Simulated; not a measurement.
# NbRh (P4/mmm): further runs

Runs on NbRh. Level: PBEsol. Tasks: single point, equation of state.

All numbers are computed with an electronic-structure code; they aren't measurements. Logs are shortened: lines on timing, memory, paths and dates and some standing lists are left out, and cuts for length are marked.

### Step 1. Starting point

The structure is tetragonal, space group P4/mmm (No. 123). Conventional cell: a = 2.842 Å, b = 2.842 Å, c = 3.809 Å, α = 90.00°, β = 90.00°, γ = 90.00°. Around Rh (site symmetry 4/mmm) lie 8 Nb at 2.77 Å and 4 Rh at 2.84 Å. Around Nb (site symmetry 4/mmm) lie 8 Rh at 2.77 Å and 4 Nb at 2.84 Å.

### Step 2. Single point, PBEsol, 14.46 Å³/atom (volume scaled by 0.94)

File input.yaml:

```yaml
crystal:
  lattice:
    - [2.783983721, 0.0, 0.0]
    - [0.0, 2.783983721, 0.0]
    - [0.0, 0.0, 3.7312434881]
  atoms:
    - { symbol: Rh, position: [0.5, 0.5, 0.5] }
    - { symbol: Nb, position: [0.0, 0.0, 0.0] }
hamiltonian:
  xc: pbesol
  pseudopotentials: { kind: paw }
kpoints:
  mp_grid: { grid: [9, 9, 7] }
scf:
  occupations: { method: fermi_dirac, width: 0.05 }
output:
  forces: true
  stress: true
  eigenvalues: true
  write_density: true
  write_potential: true
  elf: true
  volumetric_format: npy
```

Potentials or basis: built-in PAW.

Command:

```console
$ dft run input.yaml --threads 2 --pin off --max-ram 5632MiB --backend cpu --events-out ev --progress --plain --runs-dir out
```

The program printed:

```text
Warning: RAYON_NUM_THREADS=2 ignored (pool sized by the plan → 2); use --threads N
Engine: dft, x86_64-unknown-linux-gnu
Pseudopotentials: kind: paw
Pseudopotential: Rh, paw, valence charge 17, recommended cutoff 420 eV (normal), Rh.paw
Pseudopotential: Nb, paw, valence charge 13, recommended cutoff 420 eV (normal), Nb.paw
Functional definition: PBEsol
  exchange = pbesol_x
  correlation = pbesol_c
Crystal: 2 atoms, lattice volume = 28.919 Å³
Basis set: ecut = 420 eV, 553 PW (Γ), exchange–correlation on 40×40×50 points (8 copies of the dense FFT grid, shifted against one another)
Bands: 19, of which v1, the nominal top of the filled ones, is band 15 counted from 1 (14 counted from 0)
Symmetry: 16 space group operations
Space group: P4/mmm (ITA 123), of the structure as read, at distance tolerance 3.1e-5 Å
k-points: 60 of 567
Non-local potential: Rh, projectors of the file, l = 0: 3, l = 1: 2, l = 2: 2, l = 3: 1
Non-local potential: Nb, projectors of the file, l = 0: 3, l = 1: 2, l = 2: 2, l = 3: 1
PAW form: soft (Blöchl's): semilocal exchange-correlation on the pseudo side does not see the compensation charge
PAW frozen core: Rh, regenerated for the run's functional, and the local potential with it (the file was generated under x = pbe(κ = 0.804, μ = 0.2195149727645171), c = pbe(β = 0.06672455060314922))
PAW frozen core: Nb, regenerated for the run's functional, and the local potential with it (the file was generated under x = pbe(κ = 0.804, μ = 0.2195149727645171), c = pbe(β = 0.06672455060314922))
PAW one-centre angular grid: Rh, 590 points (default); XC on 64 Gauss nodes
PAW one-centre angular grid: Nb, 590 points (default); XC on 64 Gauss nodes
Initial density: superposition of atomic densities (neutral atoms: chi_scale 0, normalization atom), corrected by the library's trained network
Initial wavefunctions: pseudopotential atomic-orbital guess
Functional: x = pbesol(κ = 0.804, μ = 0.12345679012345678), c = pbesol(β = 0.046)
SCF iter   1: F=—  HF=-10834.977986 eV  |F-HF|=—  |Δ(HF+E_count)|=         —  Δρ=5.14e-3  dr2=5.75e-3  ethr=1.77e-3  ⟨swp⟩=4.6  Hψ=4678  notcnv=0
preconditioner: auto → none  [metal: Δε(μ)=0.044 eV  Ē_g=5.723 eV  σ=0.050 eV  W_gap=0.22  n_scr=6 (ndim 8)  ℏωp=25.8 eV  f_vac=0.000  D(μ)=1.36/eV (n_scr^D=14)  sad-step TF]
SCF iter   2: F=—  HF=-10834.978273 eV  |F-HF|=—  |Δ(HF+E_count)|=   2.87e-4  Δρ=3.02e-3  dr2=3.12e-3  ethr=1.92e-5  ⟨swp⟩=2.0  Hψ=1979  notcnv=0
SCF iter   3: F=—  HF=-10834.977665 eV  |F-HF|=—  |Δ(HF+E_count)|=   6.08e-4  Δρ=5.31e-4  dr2=6.79e-5  ethr=1.04e-5  ⟨swp⟩=2.1  Hψ=1554  notcnv=0
SCF iter   4: F=—  HF=-10834.977695 eV  |F-HF|=—  |Δ(HF+E_count)|=   2.95e-5  Δρ=1.36e-4  dr2=6.13e-6  ethr=2.26e-7  ⟨swp⟩=2.5  Hψ=1599  notcnv=0
SCF iter   5: F=—  HF=-10834.977693 eV  |F-HF|=—  |Δ(HF+E_count)|=   1.12e-6  Δρ=2.99e-5  dr2=1.24e-7  ethr=2.04e-8  ⟨swp⟩=2.2  Hψ=1622  notcnv=0
SCF iter   6: F=-10834.977693 eV  HF=-10834.977693 eV  |F-HF|=3.60e-10  |Δ(HF+E_count)|=   2.82e-9  Δρ=3.98e-6  dr2=1.36e-9  ethr=3.33e-10  ⟨swp⟩=7.7  Hψ=6515  notcnv=0
SCF 1 converged in 6 iterations: F = -10834.977693 eV  dr2 = 1.36e-9
SCF converged after 6 iterations
Free energy (F): -10834.977693 eV
Harris-Foulkes:  -10834.977693 eV  (|F-HF|=3.60e-10)
Internal energy: -10834.966384 eV  (E = F + TS)
E sigma→0 (E₀):  -10834.972039 eV
Entropy (-TS):   -0.011310 eV (-5.655 meV/atom)
Fermi energy:    22.080660 eV
--- Per-component energies (eV) ---
  E_band       = -108.400534
  E_kinetic    = 975.475794
  E_local      = -2259.091548  (includes V_loc(G=0)·N_el)
  E_nonlocal   = 477.450817
  E_hartree    = 786.714490
  E_xc         = -398.168654
  E_vxc        = -494.548165  (∫ρ·V_xc dr)
  E_paw        = -6541.884510  (= ΣΔE_a)
  E_vpaw       = -381.117702  (= ΣTr[D̂ρ^β])
  E_aug_tail   = 0.000839  (compensation charges beyond the density's cutoff)
  E_ewald      = -3875.928520
  E_core_change = 0.464909  (= ΣΔE_core)
  E_smearing   = -0.011310  (= −TS)
  E_closure    = 0.000000  (closes the sum)
  Σ components = -10834.977693   (vs F -10834.977693, Δ=0.00e0)
--- Forces (eV/Å), atoms counted from 1 ---
  atom   1  Rh     0.00000000    -0.00000000    -0.00000000
  atom   2  Nb    -0.00000000     0.00000000     0.00000000
  max |Σ_I F_I| component: 1.31e-28 eV/Å
--- Stress (GPa, compression-positive) ---
       14.053040      -0.000000       0.000000
       -0.000000      14.053040      -0.000000
        0.000000      -0.000000      19.571380
  P = ⅓ Tr σ = 15.8925 GPa (158.925 kbar)
--- Band table (eV; the first three rows and the last of 60) ---
  k-point 0: bands = ["-56.4367", "-32.5472", "-24.4429", "-24.2092", "-24.2092", "-8.6698", "-8.0487", "-8.0487", "14.7116", "16.0858", "16.5875", "19.6171", "19.6171", "21.0513", "21.3508", "23.4079", "26.6423", "26.6423", "26.8736"]
  k-point 1: bands = ["-56.4366", "-32.5489", "-24.4389", "-24.2088", "-24.2088", "-8.6963", "-8.0508", "-8.0508", "15.0335", "16.2873", "16.7157", "19.7384", "19.7384", "20.7808", "21.3843", "23.0570", "26.1075", "26.1075", "26.1480"]
  k-point 2: bands = ["-56.4364", "-32.5525", "-24.4299", "-24.2080", "-24.2080", "-8.7554", "-8.0556", "-8.0556", "15.8981", "16.8178", "17.0677", "20.0574", "20.0574", "20.1293", "21.4625", "22.0528", "24.6873", "25.0516", "25.0516"]
  k-point 59: bands = ["-56.3880", "-32.2627", "-24.4555", "-24.4546", "-24.3864", "-9.0697", "-9.0692", "-8.5099", "17.6183", "18.0255", "18.4511", "18.5783", "20.0979", "20.2023", "20.9883", "22.7656", "25.0860", "28.0318", "31.0979"]
```

It took 1.9 s on 2 threads of AMD EPYC (Zen 3), shared host; peak memory 0.35 GiB.

Results:

```
Free energy            : -10834.9777 eV
Pressure               : 15.9 GPa
Band gap on the k mesh : none (metal or under the smearing width)
```

Caveat: the PAW data sets come from PBE, with cores solved anew for the run's functional, which leaves a small shift of forces and pressure.

### Step 3. Single point, PBEsol, 14.77 Å³/atom (volume scaled by 0.96)

File input.yaml:

```yaml
crystal:
  lattice:
    - [2.8035898861, 0.0, 0.0]
    - [0.0, 2.8035898861, 0.0]
    - [0.0, 0.0, 3.7575207164]
  atoms:
    - { symbol: Rh, position: [0.5, 0.5, 0.5] }
    - { symbol: Nb, position: [0.0, 0.0, 0.0] }
hamiltonian:
  xc: pbesol
  pseudopotentials: { kind: paw }
kpoints:
  mp_grid: { grid: [9, 9, 7] }
scf:
  occupations: { method: fermi_dirac, width: 0.05 }
output:
  forces: true
  stress: true
  eigenvalues: true
```

Potentials or basis: built-in PAW.

Command:

```console
$ dft run input.yaml --threads 2 --pin off --max-ram 5632MiB --backend cpu --events-out ev --progress --plain --runs-dir out
```

It took 1.4 s on 2 threads of AMD EPYC (Zen 3), shared host; peak memory 0.35 GiB.

It converged, with:

```
Free energy            : -10835.0265 eV
Pressure               : 9.6 GPa
Band gap on the k mesh : none (metal or under the smearing width)
```

Caveat: the PAW data sets come from PBE, with cores solved anew for the run's functional, which leaves a small shift of forces and pressure.

### Step 4. Single point, PBEsol, 15.07 Å³/atom (volume scaled by 0.98)

Edit input.yaml of step 3 so:

```diff
@@ -2,5 +2,5 @@
   lattice:
-    - [2.8035898861, 0.0, 0.0]
-    - [0.0, 2.8035898861, 0.0]
-    - [0.0, 0.0, 3.7575207164]
+    - [2.8229255998, 0.0, 0.0]
+    - [0.0, 2.8229255998, 0.0]
+    - [0.0, 0.0, 3.7834354713]
   atoms:
@@ -19 +19,5 @@
   eigenvalues: true
+  write_density: true
+  write_potential: true
+  elf: true
+  volumetric_format: npy
```

Command:

```console
$ dft run input.yaml --threads 2 --pin off --max-ram 5632MiB --backend cpu --events-out ev --progress --plain --runs-dir out
```

It took 2.1 s on 2 threads of AMD EPYC (Zen 3), shared host; peak memory 0.35 GiB.

Results (log left out):

```yaml
Free_energy: -10835.0524 eV
Pressure: 4.0 GPa
Band_gap_on_the_k_mesh: none (metal or under the smearing width)
```

Caveat: the PAW data sets come from PBE, with cores solved anew for the run's functional, which leaves a small shift of forces and pressure.

### Step 5. Single point, PBEsol, 15.38 Å³/atom

File input.yaml:

```yaml
crystal:
  lattice:
    - [2.842, 0.0, 0.0]
    - [0.0, 2.842, 0.0]
    - [0.0, 0.0, 3.809]
  atoms:
    - { symbol: Rh, position: [0.5, 0.5, 0.5] }
    - { symbol: Nb, position: [0.0, 0.0, 0.0] }
hamiltonian:
  xc: pbesol
  pseudopotentials: { kind: paw }
kpoints:
  mp_grid: { grid: [9, 9, 7] }
scf:
  occupations: { method: fermi_dirac, width: 0.05 }
output:
  forces: true
  stress: true
  eigenvalues: true
```

Command:

```console
$ dft run input.yaml --threads 2 --pin off --max-ram 5632MiB --backend cpu --events-out ev --progress --plain --runs-dir out
```

Wall time 1.6 s (2 threads of AMD EPYC (Zen 3), shared host); peak memory 0.35 GiB.

The run converged. Its results:

- Free energy: -10835.0579 eV
- Pressure: -1.0 GPa
- Band gap on the k mesh: none (metal or under the smearing width)

Caveat: the PAW data sets come from PBE, with cores solved anew for the run's functional, which leaves a small shift of forces and pressure.

### Step 6. Single point, PBEsol, 15.69 Å³/atom (volume scaled by 1.02)

Edit input.yaml of step 5 so:

```diff
@@ -2,5 +2,5 @@
   lattice:
-    - [2.842, 0.0, 0.0]
-    - [0.0, 2.842, 0.0]
-    - [0.0, 0.0, 3.809]
+    - [2.8608217406, 0.0, 0.0]
+    - [0.0, 2.8608217406, 0.0]
+    - [0.0, 0.0, 3.8342259007]
   atoms:
```

Potentials or basis: built-in PAW.

Command:

```console
$ dft run input.yaml --threads 2 --pin off --max-ram 5632MiB --backend cpu --events-out ev --progress --plain --runs-dir out
```

It took 1.5 s on 2 threads of AMD EPYC (Zen 3), shared host; peak memory 0.35 GiB.

The run converged. Its results:

```yaml
Free_energy: -10835.0451 eV
Pressure: -5.6 GPa
Band_gap_on_the_k_mesh: none (metal or under the smearing width)
```

Caveat: the PAW data sets come from PBE, with cores solved anew for the run's functional, which leaves a small shift of forces and pressure.

### Step 7. Single point, PBEsol, 16.00 Å³/atom (volume scaled by 1.04)

Edit input.yaml of step 6 so:

```diff
@@ -2,5 +2,5 @@
   lattice:
-    - [2.8608217406, 0.0, 0.0]
-    - [0.0, 2.8608217406, 0.0]
-    - [0.0, 0.0, 3.8342259007]
+    - [2.8793990257, 0.0, 0.0]
+    - [0.0, 2.8793990257, 0.0]
+    - [0.0, 0.0, 3.8591241692]
   atoms:
@@ -19 +19,5 @@
   eigenvalues: true
+  write_density: true
+  write_potential: true
+  elf: true
+  volumetric_format: npy
```

Command:

```console
$ dft run input.yaml --threads 2 --pin off --max-ram 5632MiB --backend cpu --events-out ev --progress --plain --runs-dir out
```

Wall time 2 s (2 threads of AMD EPYC (Zen 3), shared host); peak memory 0.35 GiB.

It converged, with:

| Item | Value |
| --- | --- |
| Free energy | -10835.0158 eV |
| Pressure | -9.6 GPa |
| Band gap on the k mesh | none (metal or under the smearing width) |

Caveat: the PAW data sets come from PBE, with cores solved anew for the run's functional, which leaves a small shift of forces and pressure.

### Step 8. Single point, PBEsol, 16.31 Å³/atom (volume scaled by 1.06)

File input.yaml:

```yaml
crystal:
  lattice:
    - [2.8977396413, 0.0, 0.0]
    - [0.0, 2.8977396413, 0.0]
    - [0.0, 0.0, 3.8837052406]
  atoms:
    - { symbol: Rh, position: [0.5, 0.5, 0.5] }
    - { symbol: Nb, position: [0.0, 0.0, 0.0] }
hamiltonian:
  xc: pbesol
  pseudopotentials: { kind: paw }
kpoints:
  mp_grid: { grid: [9, 9, 7] }
scf:
  occupations: { method: fermi_dirac, width: 0.05 }
output:
  forces: true
  stress: true
  eigenvalues: true
```

Command:

```console
$ dft run input.yaml --threads 2 --pin off --max-ram 5632MiB --backend cpu --events-out ev --progress --plain --runs-dir out
```

It took 1.3 s on 2 threads of AMD EPYC (Zen 3), shared host; peak memory 0.35 GiB.

The run converged. Its results:

| Property | Result |
| --- | --- |
| Free energy | -10834.9717 eV |
| Pressure | -13.2 GPa |
| Band gap on the k mesh | none (metal or under the smearing width) |

Caveat: the PAW data sets come from PBE, with cores solved anew for the run's functional, which leaves a small shift of forces and pressure.

### Step 9. Equation of state, PBEsol

Potentials or basis: built-in PAW.

No new run: the results of the series are fitted here.

Results:

| Quantity | Value |
| --- | --- |
| Equilibrium volume | 15.32 Å³/atom |
| Bulk modulus at fixed shape and positions | 243 GPa |
| Pressure derivative of the bulk modulus | 4.4 |

Energy against volume, from the lowest point:
| volume (Å³/atom) | energy (meV/atom) |
| --- | --- |
| 14.460 | 40.12 |
| 14.767 | 15.73 |
| 15.075 | 2.75 |
| 15.383 | 0.00 |
| 15.690 | 6.43 |
| 15.998 | 21.08 |
| 16.306 | 43.10 |

Caveat: the cell was scaled at fixed shape and fractional positions, which overstates the stiffness of a crystal with free parameters, most of all of layers and chains.
